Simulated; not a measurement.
AlH3O3, one structure, two calculations

Cell: a computed structure from the Materials Project (it need not be an observed phase), taken as it stands.

```cif
data_AlH3O3
_symmetry_space_group_name_H-M 'P-1'
_symmetry_Int_Tables_number 2
_cell_length_a 5.0658
_cell_length_b 5.0703
_cell_length_c 5.2573
_cell_angle_alpha 106.885
_cell_angle_beta 96.294
_cell_angle_gamma 118.067
loop_
_atom_site_label
_atom_site_type_symbol
_atom_site_symmetry_multiplicity
_atom_site_Wyckoff_symbol
_atom_site_fract_x
_atom_site_fract_y
_atom_site_fract_z
Al Al 2 i 0.1689 0.3294 0.0037
H3 H 2 i 0.0638 0.6335 0.4105
H5 H 2 i 0.5426 0.9121 0.2094
H6 H 2 i 0.2849 0.1710 0.4090
O9 O 2 i 0.0530 0.5185 0.7808
O10 O 2 i 0.1997 0.0881 0.2056
O11 O 2 i 0.5659 0.7331 0.2175
```

One atom of each set is listed.

First run. The numbers come from a DFT calculation (PBE, plane waves and PAW, scalar-relativistic, 420 eV cutoff, Γ-centred 5×5×4 k-points, Fermi–Dirac smearing 0.02 eV).

| site | V_zz (10²¹ V/m²) | η |
| --- | --- | --- |
| Al | -0.59 | 0.31 |
| H3 | 4.11 | 0.03 |
| H5 | 3.82 | 0.01 |
| H6 | 3.37 | 0.06 |
| O9 | 12.31 | 0.44 |
| O10 | 10.91 | 0.60 |
| O11 | 11.18 | 0.27 |

Second run. The same atoms and settings, except that the functional is r2SCAN and the cutoff is 500 eV.

Question: What does the second run give?

Answer: 

```csv
site,V_zz,η,change of V_zz
Al,-0.59,0.31,0.00
H3,4.03,0.03,-0.08
H5,3.75,0.02,-0.07
H6,3.28,0.06,-0.09
O9,12.78,0.42,+0.47
O10,11.25,0.57,+0.34
O11,11.67,0.27,+0.49
```

The largest change of V_zz is on O11, from 11.18 to 11.67. In per cent, |V_zz| changes by +1 on Al, -3 to -2 on H, +3 to +4 on O (all sites that start above 0.5).

For the second run: At this cell the r2SCAN pressure is -5 GPa, so with r2SCAN the cell would shrink if it were relaxed. The entry's cell may itself be off. The largest force is 0.5 eV/Å, so the atoms aren't at the calculated equilibrium and relaxing them would move these values. With these PAW files V_zz is typically within 2 to 3 % of all-electron values, but misses above 10 % occur on Al.

Of two timed runs behind this (inputs of 14 atoms), the shorter took 14 s of wall time and the longer 26 s, on one thread of Intel Xeon Platinum 8488C (Sapphire Rapids). Launch command: `dft run input.yaml --threads 1 --pin off --max-ram 2560MiB --backend cpu --events-out ev --progress --plain --runs-dir out`. The hosts were shared, and the program was a development build.
